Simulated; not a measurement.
**ZrO2: response to a shear that moves c along a**

The task here is to estimate one member of a computed series from the others.

Computed with an electronic-structure code (DFT r2SCAN, scalar-relativistic, plane waves, PAW, unless a step's input says otherwise).

2 further runs of the same task are left out: 2 set aside as unsound or not needed.

## The starting structure

It takes space group Fm-3m (No. 225, cubic). Conventional cell: a = 5.089 Å, b = 5.089 Å, c = 5.089 Å, α = 90.00°, β = 90.00°, γ = 90.00°. Zr (site symmetry m-3m) has 8 O at 2.20 Å in its first shell of neighbours. O (site symmetry -43m) has 4 Zr at 2.20 Å in its first shell of neighbours.

Structure file:

```cif
data_structure
_symmetry_space_group_name_H-M 'Fm-3m'
_symmetry_Int_Tables_number 225
_cell_length_a 5.0892
_cell_length_b 5.0892
_cell_length_c 5.0892
_cell_angle_alpha 90.000
_cell_angle_beta 90.000
_cell_angle_gamma 90.000
_cell_volume 131.81
loop_
_atom_site_label
_atom_site_type_symbol
_atom_site_symmetry_multiplicity
_atom_site_Wyckoff_symbol
_atom_site_fract_x
_atom_site_fract_y
_atom_site_fract_z
_atom_site_occupancy
Zr1 Zr 4 a 0.00000 0.00000 0.00000 1
O1 O 8 c 0.75000 0.75000 0.25000 1
```

It goes back to an entry of the Materials Project, which need not be the stable form.

The unstrained cell was computed beforehand with the same settings: E(σ→0) = -10676.1188 eV for 6 atoms, gap 3.89 eV over the zone.

Set-up of the first run:

input.yaml

```yaml
crystal:
  lattice:
    - [2.5445789638, 2.5445789638, 0.0]
    - [-2.5445789638, 2.5445789638, 0.0]
    - [0.0539786712, 0.0539786712, 5.0891579276]
  atoms:
    - { symbol: Zr, position: [0.0, 0.0, 0.0] }
    - { symbol: Zr, position: [0.5, 0.5, 0.5] }
    - { symbol: O, position: [0.0, 0.5, 0.75] }
    - { symbol: O, position: [0.5, 0.0, 0.75] }
    - { symbol: O, position: [0.5, 0.0, 0.25] }
    - { symbol: O, position: [0.0, 0.5, 0.25] }
basis:
  ecutwfc: 500
kpoints:
  mp_grid: { grid: [6, 6, 6] }
hamiltonian:
  xc: r2scan
scf:
  occupations: { method: gaussian, width: 0.02 }
output:
  forces: true
  stress: true
  eigenvalues: true
relax:
  adjacent_minimum: "off"
  f_tol: 0.008
  max_steps: 40
```

Started as:

```sh
$ dft run input.yaml --threads 1 --pin off --max-ram 2560MiB --backend cpu --events-out ev --progress --plain --runs-dir out
```

Among the steps run: Strain +1.5 %; The gap over the whole zone at +1.5 %; At +3.0 %; The gap over the whole zone at +3.0 %; The cell strained by +4.5 %; Seeking the band edges at +4.5 %; At +6.0 %; Band edges over the zone at +6.0 %; Strain +9.0 %; The gap over the whole zone at +9.0 %.

One of the session's tables, all rows but one given; the rest of the session is left out.

Lengths are those of the vectors of the cell that was run; stresses in GPa:

```
strain (%)  ΔE (meV/atom)  c (Å)
      +0.0            0.0  5.089
      +1.5              ?      ?
      +3.0            2.2  5.091
      +4.5            4.9  5.094
      +6.0            8.7  5.098
      +9.0           19.5  5.110
```

Q: Estimate the row for strain (%) = +1.5 from the others.

Worked estimate for «ΔE (meV/atom)». A straight line through the neighbours (0.0, 0.0) and (3.0, 2.2) gives 0.0 + (2.2 − 0.0) × (1.5 − 0.0) / (3.0 − 0.0) = 1.1; a parabola fitted to 3 rows on both sides gives 0.6.

As computed: ΔE (meV/atom): 0.5; c (Å): 5.090. In «ΔE (meV/atom)» the line misses by +0.6 and the parabola by +0.1.

ΔE is over the unstrained cell. Stress in GPa, positive in compression, on the Cartesian axes of the input.

Limits of these values: Warnings in the runs' records: stress scf threshold loose.

Time and hardware: 13 timed runs behind this (inputs of 3 to 6 atoms) took 9.8 s to 2 min of wall time each (median 81 s), on one thread of Arm Neoverse V1 or Intel Xeon at 2.5 GHz (Skylake/Cascade Lake). For example: r2SCAN cell relaxation (3 atoms), 9.8 s; r2SCAN single point (6 atoms), 13 s; r2SCAN relaxation (5 runs, 6 atoms), 1.7 to 2 min each. This isn't a like-for-like benchmark. The hosts were shared, so the times are rough. The program was a development build.
